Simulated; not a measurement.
# Sm: single point with PBE

Sm:

```
Sm
1.0
     1.81043    1.04526    8.74973
    -1.81043    1.04526    8.74973
     0.00000   -2.09051    8.74973
Sm
3
Cartesian
  0.0000 0.0000 5.8331
  0.0000 0.0000 20.4161
  0.0000 0.0000 0.0000
```

```
Program             : unnamed code
Task                : single point
Functional          : PBE
Potentials or basis : built-in PAW
Cutoff              : 420 eV (not typed: the program's choice for these potentials)
k mesh              : 7 × 7 × 7
Occupations         : fermi-dirac, width 0.05 eV
Spin                : collinear spin, ferromagnetic start
Starting moments    : [7.5, 7.5, 7.5] μB
Fixed moment        : 22.5 μB
```

The pressure is 4.7 GPa, the net moment is 22.50 μB per cell and the absolute moment is 22.50 μB per cell. The site moments are Sm +6.64 μB.

Stress tensor (GPa, compression positive):
```
4.47 0.00 0.00
0.00 4.47 0.00
0.00 0.00 5.05
```

Run time: 30 s on 2 threads of Arm Neoverse V2, with other jobs on the host, peak memory 0.55 GiB.

Caveat: the magnetic or orbital state may not be the lowest; the total moment is fixed, so each spin has its own Fermi level; the thresholds are loose for stress. The state reached can hang on the start; a lower one may exist.
